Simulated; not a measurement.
A crystal relaxed with r2SCAN+rVV10 in a PAW code has space group P2_1 (No. 4) and a = 5.533 Å, b = 4.922 Å, c = 9.236 Å, β = 96.8°.

```csv
atom,site,x,y,z
Sb,2a,0.6120,0.9533,0.1689
Sb,2a,0.1138,0.5450,0.1667
W,2a,0.7576,0.5402,0.5094
Xx,2a,0.4577,0.2877,0.4412
Xx,2a,0.9581,0.2171,0.4390
Xx,2a,0.7619,0.3456,0.6852
Xx,2a,0.7345,0.6429,0.3121
Xx,2a,0.3880,0.6862,0.0614
Xx,2a,0.8913,0.8210,0.0663
```

The r2SCAN gap is indirect, 1.93 eV (Γ to B), below the direct gap of 1.96 eV at Γ. The HSE06 gap is indirect, 2.57 eV (Γ to B), below the direct gap of 2.59 eV at Γ. Meshes: r2SCAN 6×6×4, HSE06 4×4×2. r2SCAN's ε∞ is a tensor with principal values 5.0, 5.5, 6.3.

Q: Which element is Xx?
A. O
B. Te
C. S
D. Se

A: A. Xx is O: an 18-atom cell of WSb₂O₆ (P2_1) from a materials database. Sb is surrounded by 3 O at 1.99–2.08 Å; W is surrounded by 6 O at 1.80–2.11 Å; O is surrounded by 2 W at 1.80–2.11 Å; O is surrounded by 2 W at 1.81–2.09 Å; O is surrounded by 1 W at 1.88 Å and 1 Sb at 2.08 Å; O is surrounded by 2 Sb at 1.99–2.02 Å (further sites aren't listed).

No spin polarisation and no zero-point or thermal motion.

Spin-orbit coupling is left out, which matters wherever the heavy atoms make up the band edges.

The meshes of the hybrids are coarse, so their gaps aren't converged to the digits shown.

For a response run the program warns that the ground state's bands aren't all converged, so ε∞ carries an extra error.

Time and hardware: 7 timed runs behind this (inputs of 18 atoms) needed 4.1 s to 2.2 min of wall time each (median 44 s), on one NVIDIA H100 GPU, with 4 threads of AMD EPYC 7R13 (Zen 3). Of these: r2SCAN single point, 4.5 s; r2SCAN+rVV10 relaxation, 30 s; HSE06 single point, 60 s. Each time covers all that its run computed. The hosts were shared, and the program was a development build.
